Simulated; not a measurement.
Cu₃B₅Pt₉: field gradients at two levels of theory

Cell: a computed structure from the Materials Project (it need not be an observed phase), taken as it stands.

```cif
data_Cu3B5Pt9
_symmetry_space_group_name_H-M 'P-62m'
_symmetry_Int_Tables_number 189
_cell_length_a 9.0462
_cell_length_b 9.0462
_cell_length_c 2.9604
_cell_angle_alpha 90.000
_cell_angle_beta 90.000
_cell_angle_gamma 120.000
loop_
_atom_site_label
_atom_site_type_symbol
_atom_site_symmetry_multiplicity
_atom_site_Wyckoff_symbol
_atom_site_fract_x
_atom_site_fract_y
_atom_site_fract_z
Cu Cu 3 f 0.4578 0.0000 0.0000
B4 B 3 g 0.8113 0.0000 0.5000
B7 B 2 c 0.6667 0.3333 0.0000
Pt9 Pt 6 k 0.8039 0.5382 0.5000
Pt15 Pt 3 f 0.1770 0.0000 0.0000
```

One atom of each set is listed.

First run. All values are calculated (DFT, PBE, plane waves and PAW, scalar-relativistic, 420 eV cutoff, Γ-centred 4×4×10 k-points, Fermi–Dirac smearing 0.05 eV), not measured.

| site | V_zz (10²¹ V/m²) | η |
| --- | --- | --- |
| Cu | -1.43 | 0.45 |
| B4 | -0.61 | 0.13 |
| B7 | -0.73 | 0.00 |
| Pt9 | -9.66 | 0.34 |
| Pt15 | 8.19 | 0.85 |

Second run. The same atoms and settings, except that the functional is r2SCAN, the cutoff is 500 eV and the mesh is 5×5×11.

Question: What does the second run give?

Answer: 

| site | V_zz | η | change of V_zz |
| --- | --- | --- | --- |
| Cu | -1.54 | 0.75 | -0.11 |
| B4 | -0.60 | 0.14 | +0.01 |
| B7 | -0.72 | 0.00 | +0.01 |
| Pt9 | -11.22 | 0.26 | -1.56 |
| Pt15 | 7.89 | 0.71 | -0.30 |

The largest change of V_zz is on Pt9, from -9.66 to -11.22. In per cent, |V_zz| changes by -4 to +16 on Pt (all sites that start above 2). Where |V_zz| stays above 0.1, η moves most on Cu, from 0.45 to 0.75.

Spin–orbit coupling is left out, which by the program's warning shifts gradients at and beside heavy atoms such as Pt by some per cent, and by up to a factor of two.
For the second run: With these PAW files V_zz is typically within 2 to 3 % of all-electron values, but misses above 10 % occur on Pt.

Run times: of two timed runs behind this (inputs of 17 atoms), the shorter took 2.2 min of wall time and the longer 5.4 min, on one thread of Arm Neoverse V1. Launch command: `dft run input.yaml --threads 1 --pin off --max-ram 2560MiB --backend cpu --events-out ev --progress --plain --runs-dir out`. The hosts were shared with other jobs. The program was a development build.
